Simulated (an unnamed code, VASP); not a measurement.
## Si53C54 (V_Si) in two plane-wave programs

Wanted: the spread between two codes on one cell, functional and k mesh. The cell is taken from a series of runs on this material, whose earlier steps may have relaxed, scaled, displaced or heated it; both programs get it as it stands.

Method: plane waves, with VASP 6.6.1 beside it; PBEsol, in the unnamed code.

**1. The structure**

The cell holds 107 atoms: 53 Si and 54 C. Cell: a = 9.237 Å, b = 9.237 Å, c = 15.108 Å, α = 90.0°, β = 90.0°, γ = 120.0°. It derives from SiC (SiC (P6_3mc)). Nearest the centre at fractional (0.667, 0.667, 0.500): C88 at 2.00 Å, C82 at 2.01 Å, C103 at 2.01 Å, C106 at 2.01 Å, Si47 at 3.05 Å, Si17 at 3.05 Å, Si33 at 3.05 Å, Si50 at 3.05 Å. The cell carries charge −1.

**2. The unnamed code: single point, PBEsol**

Unnamed-code runs on norm-conserving files, of PseudoDojo where its log says so.

A single point takes one fixed geometry, so differences don't come from the geometry; what else differs is listed under the comparison.

Contents of input.yaml:

```yaml
crystal:
  checkpoint: "../qm1_M3.relax.run"
  host: checkpoint
total_charge: -1
basis:
  ecutwfc: 1200
  xc_grid: 2
hamiltonian:
  xc: pbesol
  pseudopotentials: { kind: nc }
kpoints:
  mp_grid: { grid: [2, 2, 2], shift: [0.5, 0.5, 0.5] }
magnetization:
  spin_polarized: true
  initial_magnetization: 3
  spin_locking: { lock_magnetization: hard }
scf:
  occupations: { method: fixed }
  max_iter: 100
output:
  forces: true
  charged_corrections:
    epsilon: [7.09, 7.09, 7.35]
    static_epsilon: [10.43, 10.43, 10.95]
    defect_position: [0.666667, 0.666667, 0.499716]
  eigenvalues: true
checkpoint:
  write: "../qm1_M3.fnc.run"
  compress: false
  write_wavefunctions: false
  write_every: 100000
```

The run is started by

```
$ dft run input.yaml --threads 8 --pin off --max-ram 18841MiB --backend cpu --events-out ev --progress --plain --runs-dir out
```

Numbers of over 12 decimals in the logs are rounded to 6 here.

What it wrote:

```text
crystal.checkpoint: the structure is that of <dir>, a `relax` run, at its step 6: its result, under pbesol at a charge of -1 e; 107 atoms read, 4 with a starting moment; this run starts in the magnetic order that was found there; no density is read with it (checkpoint.read); crystal.structure_sha256 for this input is
Engine: dft, aarch64-unknown-linux-gnu
Pseudopotentials: kind: nc
Pseudopotential: Si, nc, valence charge 4, recommended cutoff 489.804952 eV (normal), Si.nc.paw (PseudoDojo's, or run here from an input of PseudoDojo's: the run reads no file of this project's for it)
Pseudopotential: C, nc, valence charge 4, recommended cutoff 1115.666836 eV (normal), C.nc.paw (PseudoDojo's, or run here from an input of PseudoDojo's: the run reads no file of this project's for it)
Functional definition: PBEsol
  exchange = pbesol_x
  correlation = pbesol_c
Crystal: 107 atoms, lattice volume = 1116.257 Å³
Basis set: ecut = 1200 eV, 105187 PW (Γ), exchange–correlation on 216×216×360 points (8 copies of the dense FFT grid, shifted against one another)
Bands: 323, of which v1, the nominal top of the filled ones, is band 215 counted from 1 (214 counted from 0)
Symmetry: 1 space group operations
Space group: P1 (ITA 1), of the structure as read, at distance tolerance 1.0e-4 Å
Magnetic group: BNS 1.1 (UNI 1), of the structure as read, at distance tolerance 1.0e-4 Å
k-points: 4 of 8 (time reversal used)
Non-local potential: Si, projectors of the file, l = 0: 2, l = 1: 2, l = 2: 2
Non-local potential: C, projectors of the file, l = 0: 2, l = 1: 2
Initial density: superposition of atomic densities (chi_scale 0.1, normalization cell)
Starting moments: Σ|m| = 3 μB on 4 of 107 sites
Initial wavefunctions: pseudopotential atomic-orbital guess
Functional: x = pbesol(κ = 0.804, μ = 0.123457), c = pbesol(β = 0.046)
SCF iter   1: F=—  HF=-15033.057171 eV  |F-HF|=—  |Δ(HF+E_count)|=         —  Δρ=7.47e-2 (↑7.45e-2 ↓7.47e-2)  dr2=2.97e2  dr2_m=4.05e-1  M=3.000 μB ∫|m|=3.151 μB  β_m=0.30  ethr=3.10e-3  ⟨swp⟩=5.0  Hψ=9501  notcnv=0  defer=834
preconditioner: auto → Resta (q_TF=auto, 2.326 Å⁻¹)  ε∞=4.2  [insulator: Δε(μ)=0.924 eV  Ē_g=12.771 eV  n_scr=244 (ndim 8)  ℏωp=23.0 eV  f_vac=0.000  ε∞_Penn≈4.2]
spin=Collinear: Resta preconditioning applied to the charge; magnetization (m = ρ↑ − ρ↓) channel mixes plain (no charge-response kernel on spin).
SCF iter   2: F=—  HF=-14965.430357 eV  |F-HF|=—  |Δ(HF+E_count)|=    6.76e1  Δρ=4.14e-2 (↑4.09e-2 ↓4.14e-2)  dr2=8.91e1  dr2_m=1.83e-1  M=3.000 μB ∫|m|=3.139 μB  β_m=0.48  ethr=3.10e-3  ⟨swp⟩=3.0  Hψ=4710  notcnv=0  defer=838
SCF iter   3: F=—  HF=-14938.187632 eV  |F-HF|=—  |Δ(HF+E_count)|=    2.72e1  Δρ=1.07e-2 (↑1.05e-2 ↓1.07e-2)  dr2=3.10e0  dr2_m=2.00e-2  M=3.000 μB ∫|m|=3.238 μB  β_m=0.73  ethr=3.10e-3  ⟨swp⟩=4.1  Hψ=4715  notcnv=0  defer=844
SCF iter   4: F=—  HF=-14937.604997 eV  |F-HF|=—  |Δ(HF+E_count)|=   5.83e-1  Δρ=1.58e-3 (↑1.47e-3 ↓1.58e-3)  dr2=9.23e-2  dr2_m=5.13e-4  M=3.000 μB ∫|m|=3.179 μB  β_m=0.73  ethr=7.23e-4  ⟨swp⟩=2.0  Hψ=2992  notcnv=0  defer=852
SCF iter   5: F=—  HF=-14937.611354 eV  |F-HF|=—  |Δ(HF+E_count)|=   6.36e-3  Δρ=4.88e-4 (↑4.48e-4 ↓4.88e-4)  dr2=7.39e-3  dr2_m=1.18e-4  M=3.000 μB ∫|m|=3.162 μB  β_m=0.75  ethr=2.15e-5  ⟨swp⟩=3.0  Hψ=3153  notcnv=0  defer=852
SCF iter   6: F=—  HF=-14937.612809 eV  |F-HF|=—  |Δ(HF+E_count)|=   1.46e-3  Δρ=1.98e-4 (↑1.83e-4 ↓1.98e-4)  dr2=8.67e-4  dr2_m=3.25e-5  M=3.000 μB ∫|m|=3.156 μB  β_m=0.87  ethr=1.72e-6  ⟨swp⟩=2.5  Hψ=3127  notcnv=0  defer=852
SCF iter   7: F=—  HF=-14937.613307 eV  |F-HF|=—  |Δ(HF+E_count)|=   4.98e-4  Δρ=3.54e-5 (↑3.54e-5 ↓2.38e-5)  dr2=4.94e-5  dr2_m=1.12e-6  M=3.000 μB ∫|m|=3.156 μB  β_m=0.80  ethr=2.02e-7  ⟨swp⟩=2.0  Hψ=3271  notcnv=0  defer=852
SCF iter   8: F=—  HF=-14937.613589 eV  |F-HF|=—  |Δ(HF+E_count)|=   2.81e-4  Δρ=1.50e-5 (↑1.50e-5 ↓9.68e-6)  dr2=5.12e-6  dr2_m=2.60e-7  M=3.000 μB ∫|m|=3.157 μB  β_m=0.90  ethr=1.15e-8  ⟨swp⟩=2.5  Hψ=4125  notcnv=0  defer=822
SCF iter   9: F=—  HF=-14937.613589 eV  |F-HF|=—  |Δ(HF+E_count)|=   9.15e-8  Δρ=5.60e-6 (↑4.23e-6 ↓5.60e-6)  dr2=1.06e-6  dr2_m=1.92e-8  M=3.000 μB ∫|m|=3.157 μB  β_m=0.84  ethr=1.19e-9  ⟨swp⟩=2.0  Hψ=3478  notcnv=0  defer=822
SCF iter  10: F=—  HF=-14937.613589 eV  |F-HF|=—  |Δ(HF+E_count)|=   1.41e-7  Δρ=1.93e-6 (↑1.53e-6 ↓1.93e-6)  dr2=1.31e-7  dr2_m=2.05e-9  M=3.000 μB ∫|m|=3.158 μB  β_m=0.79  ethr=2.48e-10  ⟨swp⟩=2.0  Hψ=3077  notcnv=0  defer=822
SCF iter  11: F=-14937.613589 eV  HF=-14937.613589 eV  |F-HF|=2.82e-10  |Δ(HF+E_count)|=   2.48e-8  Δρ=3.43e-7 (↑2.94e-7 ↓3.43e-7)  dr2=3.93e-9  dr2_m=2.78e-10  M=3.000 μB ∫|m|=3.158 μB  ethr=2.33e-11  ⟨swp⟩=18.4  Hψ=19392  notcnv=0
SCF 1 converged in 11 iterations: F = -14937.613589 eV  dr2 = 3.93e-9
SCF converged after 11 iterations
[...]
k-point 2 ↑: bands = [... 211 lower, 8.9450, 9.1151, 9.4812, 9.7658, 9.9639, 11.4443, 11.6194, 12.0453, ... 104 higher]
  k-point 3 ↓: bands = [... 211 lower, 9.0201, 9.1672, 10.4130, 10.7349, 10.9807, 11.3935, 11.7185, 12.1178, ... 104 higher]
```

Elapsed: 10 min, on 8 threads of Arm Neoverse V1, shared host; peak memory 13 GiB.

**3. VASP: single point, PBEsol**

The same cell, functional and mesh now go to VASP, with its own data sets.

Lines of VASP's logs that name or quote its potential files are left out.

Contents of INCAR:

```
SYSTEM = Si53C54
PREC = Accurate
ENCUT = 520
EDIFF = 1E-06
NELM = 200
ISMEAR = 0
SIGMA = 0.01
LREAL = Auto
ALGO = Normal
GGA = PS
NELECT = 429
NBANDS = 296
ISPIN = 2
MAGMOM = 0 -0 -0 0 0 -0 0 0 0 0 -0 0 0 -0 -0 0 0 -0 0 -0 -0 0 -0 0 -0 0 0 -0 0 -0 0 0 0 0 0 -0 0 0 0 0 0 -0 -0 0 0 -0 0 -0 -0 0 0 -0 0 0 0 0 0 0.05 0 0 0 0 -0 0 0 0 0 0.03 0 0.05 0 0.01 0 0.03 0 0.05 0 0 0 0 0.02 0.33 0 0 0 0.02 0.02 0.32 0 0 0 0 -0 0 0 0 0 0 -0 0 0 0 0.32 0 0.02 0.33 0
LORBIT = 11
LWAVE = .FALSE.
LCHARG = .FALSE.
ISIF = 2
ISYM = 0
NUPDOWN = 3
LASPH = .TRUE.
GGA_COMPAT = .FALSE.
KPAR = 4
```

Contents of POSCAR:

```
Si53C54
1.0
    9.2365502480      0.0000000000      0.0000000000
   -4.6182751240      7.9990871581      0.0000000000
    0.0000000000      0.0000000000     15.1082489966
Si C
53 54
Direct
    0.1114859044      0.2217655964      0.8324580210
    0.2216776712      0.1118340291      0.3332659253
[... 2 atom lines left out ...]
    0.9978084469      0.9989146852      0.4995909839
[... 2 atom lines left out ...]
    0.2221310582      0.4451201330      0.3331394681
    0.2227027689      0.4447263188      0.6658427990
[... 7 atom lines left out ...]
    0.9967778236      0.6658328284      0.4992576863
[... 2 atom lines left out ...]
    0.5552888188      0.1118620307      0.3333008714
[... 2 atom lines left out ...]
    0.3326917061      0.0007030621      0.4999639306
[... 2 atom lines left out ...]
    0.5554757409      0.4458871084      0.3347676221
    0.5566397569      0.4465473624      0.6653764548
[... 1 atom line left out ...]
    0.3346346659      0.3356252465      0.4996550216
[... 2 atom lines left out ...]
    0.5554188699      0.7780483702      0.3347919257
    0.5563969303      0.7768090593      0.6647613521
[... 1 atom line left out ...]
    0.3352270199      0.6666492588      0.4993476455
[... 2 atom lines left out ...]
    0.8882664023      0.1112937710      0.3331100414
    0.8885311052      0.1105665787      0.6658372803
[... 1 atom line left out ...]
    0.6667477222      0.9981707732      0.4993277063
[... 2 atom lines left out ...]
    0.8883182189      0.4450339340      0.3330250249
    0.8887044525      0.4445376095      0.6659376910
[... 1 atom line left out ...]
    0.6675004169      0.3366626731      0.4992920585
[... 2 atom lines left out ...]
    0.8876088416      0.7779699333      0.3348318004
    0.8866330525      0.7765696655      0.6653810663
[... 3 atom lines left out ...]
    0.9997419617      0.0013198964      0.3742191508
[... 2 atom lines left out ...]
    0.2213833305      0.1120108440      0.5409014245
[... 5 atom lines left out ...]
    0.2216637393      0.4445750151      0.5413107164
[... 2 atom lines left out ...]
    0.9995415541      0.6670655487      0.3741548550
    0.1111199391      0.8886725903      0.7082097206
[... 1 atom line left out ...]
    0.2212517984      0.7772337903      0.5409170558
[... 3 atom lines left out ...]
    0.4444576681      0.2219545548      0.7082474962
[... 1 atom line left out ...]
    0.5561820962      0.1121507924      0.5409024032
[... 2 atom lines left out ...]
    0.3322135634      0.3337649850      0.3742610551
    0.4445767073      0.5554511068      0.7083073434
    0.5547370143      0.4439294509      0.2080723169
    0.5478672032      0.4295368032      0.5442789426
[... 2 atom lines left out ...]
    0.3319741491      0.6671802092      0.3741539839
    0.4445913988      0.8886398630      0.7082747230
    0.5547102155      0.7786563489      0.2080561280
    0.5490565128      0.7844006450      0.5435813372
[... 2 atom lines left out ...]
    0.6662588536      0.0015108918      0.3741377678
[... 2 atom lines left out ...]
    0.8888450784      0.1118000706      0.5413009541
[... 2 atom lines left out ...]
    0.6663377104      0.3339377015      0.3741535529
    0.7780126400      0.5551827099      0.7084274461
[... 1 atom line left out ...]
    0.8891714061      0.4442541559      0.5413715296
[... 2 atom lines left out ...]
    0.6659247003      0.6676515125      0.3663737544
    0.7777634910      0.8886565654      0.7082895849
    0.8893850710      0.7785545057      0.2080636823
    0.9041011224      0.7857253181      0.5442483037
    0.7778934707      0.8887856982      0.0417080253
```

Contents of KPOINTS:

```
Points of the shifted mesh
8
Reciprocal
 0.2500000000  0.2500000000  0.2500000000 1
 0.2500000000  0.2500000000  0.7500000000 1
 0.2500000000  0.7500000000  0.2500000000 1
 0.2500000000  0.7500000000  0.7500000000 1
 0.7500000000  0.2500000000  0.2500000000 1
 0.7500000000  0.2500000000  0.7500000000 1
 0.7500000000  0.7500000000  0.2500000000 1
 0.7500000000  0.7500000000  0.7500000000 1
```

PAW data sets: Si and C (PBE family, release 64).

The run is started by

```
$ mpirun -np 8 vasp_std
```

What it wrote:

```text
[banner, memory and clock lines left out]
running    8 mpi-ranks, on    1 nodes
[...]
|                                                                             |
|           W    W    AA    RRRRR   N    N  II  N    N   GGGG   !!!           |
|           W    W   A  A   R    R  NN   N  II  NN   N  G    G  !!!           |
|           W    W  A    A  R    R  N N  N  II  N N  N  G       !!!           |
|           W WW W  AAAAAA  RRRRR   N  N N  II  N  N N  G  GGG   !            |
|           WW  WW  A    A  R   R   N   NN  II  N   NN  G    G                |
|           W    W  A    A  R    R  N    N  II  N    N   GGGG   !!!           |
|                                                                             |
|     For optimal performance we recommend to set                             |
|       NCORE = 2 up to number-of-cores-per-socket                            |
|     NCORE specifies how many cores store one orbital (NPAR=cpu/NCORE).      |
|     This setting can greatly improve the performance of VASP for DFT.       |
[...]
DAV:   5    -0.932143007608E+03   -0.10626E+00   -0.10609E+00 11680   0.164E+00BRMIX: very serious problems
 the old and the new charge density differ
 old charge density:   428.00000 new  429.00000
BRMIX: very serious problems
 the old and the new charge density differ
 old charge density:   428.00000 new  429.00000
BRMIX: very serious problems
 the old and the new charge density differ
 old charge density:   428.00000 new  429.00000
BRMIX: very serious problems
 the old and the new charge density differ
 old charge density:   428.00000 new  429.00000
    0.639E+01
DAV:   6    -0.841333073430E+03    0.90810E+02   -0.28327E+02 10968   0.216E+01    0.290E+01
DAV:   7    -0.838028228665E+03    0.33048E+01   -0.26935E+01 11880   0.704E+00    0.120E+01
DAV:   8    -0.837411668820E+03    0.61656E+00   -0.21260E+00 11016   0.230E+00    0.408E+00
DAV:   9    -0.837344806188E+03    0.66863E-01   -0.23860E-01 11096   0.103E+00    0.125E+00
[...]
DAV:  16    -0.837350720091E+03   -0.69368E-05   -0.30928E-06  8704   0.348E-03    0.730E-03
DAV:  17    -0.837350723495E+03   -0.34040E-05   -0.13797E-06  6968   0.214E-03    0.366E-03
DAV:  18    -0.837350723616E+03   -0.12164E-06   -0.44206E-07  5920   0.130E-03
   1 F= -.83735072E+03 E0= -.83735072E+03  d E =-.177582E-24  mag=     2.9996
```

Parts of OUTCAR (step 3):

```text
  FREE ENERGIE OF THE ION-ELECTRON SYSTEM (eV)
  ---------------------------------------------------
  free  energy   TOTEN  =      -837.3507236163 eV

  energy  without entropy=     -837.3507236163  energy(sigma->0) =     -837.35072362

 magnetization (x)
# of ion       s       p       d       tot
------------------------------------------
    1       -0.000   0.000   0.000  -0.000
    2       -0.000  -0.000   0.000  -0.001
    3       -0.000  -0.001   0.000  -0.001
    4       -0.000   0.000   0.000   0.000
    5       -0.001  -0.001   0.000  -0.003
    6       -0.000  -0.000   0.000  -0.000
    7       -0.000   0.000   0.000  -0.000
    8       -0.000  -0.000   0.000  -0.000
    9       -0.000   0.000   0.000  -0.000
   10       -0.000   0.000   0.000   0.000
   11       -0.000  -0.001   0.000  -0.001
   12       -0.000   0.000   0.000   0.000
   13        0.001   0.002   0.000   0.003
[...]
--------------------------------------------------
tot          0.117   1.382   0.000   1.499
```

The cell is charged against a uniform background. The PAW data sets were made with PBE, which is usual practice but a small mismatch for other functionals.

**4. Side by side**

Known differences besides the potentials themselves: VASP starts from the moments at which the unnamed code ended; fixed occupations in the unnamed code, narrow Gaussian smearing in VASP; the cutoff is 1200 eV in the unnamed code and 520 eV in VASP (PREC = Accurate, projectors in real space); site moments are counted in spheres of each program's own size. Total energies have different zeros and are not compared.

The two programs side by side:

```csv
quantity,unnamed code,VASP,difference
"total moment, fixed by the input (μB)",3.00,3.00,0.00
moment on C106 (μB),0.33,0.31,+0.02
moment on C82 (μB),0.33,0.31,+0.02
moment on C103 (μB),0.32,0.30,+0.02
moment on C88 (μB),0.32,0.30,+0.02
moment on C76 (μB),0.05,0.05,+0.01
moment on C70 (μB),0.05,0.05,+0.01
```

Forces on 10 of the 107 atoms, those with the largest forces and the largest differences (eV/Å; atoms numbered as in POSCAR):

```csv
atom,"unnamed code x, y, z","VASP x, y, z"
Si3,"0.049, -0.029, 0.122","0.048, -0.030, 0.122"
Si5,"-0.087, -0.066, -0.038","-0.088, -0.069, -0.037"
Si23,"0.098, -0.057, 0.004","0.096, -0.058, 0.005"
Si29,"0.004, 0.113, -0.048","0.007, 0.116, -0.048"
Si32,"-0.097, 0.055, 0.021","-0.097, 0.052, 0.026"
C54,"-0.072, 0.039, -0.033","-0.076, 0.042, -0.046"
C55,"0.066, -0.033, -0.007","0.066, -0.037, -0.019"
C69,"0.047, -0.026, -0.033","0.041, -0.021, -0.025"
C88,"-0.171, 0.090, -0.027","-0.168, 0.092, -0.031"
C103,"0.089, -0.066, -0.170","0.084, -0.071, -0.168"
```

The forces differ by 3.1 meV/Å r.m.s., which is 7.3 % of the r.m.s. force of 0.042 eV/Å (both taken over all components). The cell carries a charge of -1 e against a uniform background, so its pressure also hangs on how the neutralising background is counted, and in a defect's cell a gap may be the spacing between its levels.

**5. Outcome**

* r.m.s. force difference (single point, PBEsol): 3.1 meV/Å

What this shows: The r.m.s. force difference is 3.1 meV/Å (single point, PBEsol), within the 12 meV/Å picked in this series as the mark of a large difference. How closely two codes agree says nothing of how well the functional describes the real material.

[Lines on the potential files, build, host, timing and source positions are cut from VASP's logs without a mark.]

[Logs are printed without paths, hosts, clocks, repeated set-up lines and the standing remarks that a program may print on its own settings, such as how far it seeks lower states.]

[Hosts, paths, dates, database ids (printed as entryN), source tags and the programs' standing remarks are cut or masked in the printed files.]

[VASP runs that did not converge can be left out without a line of their own.]
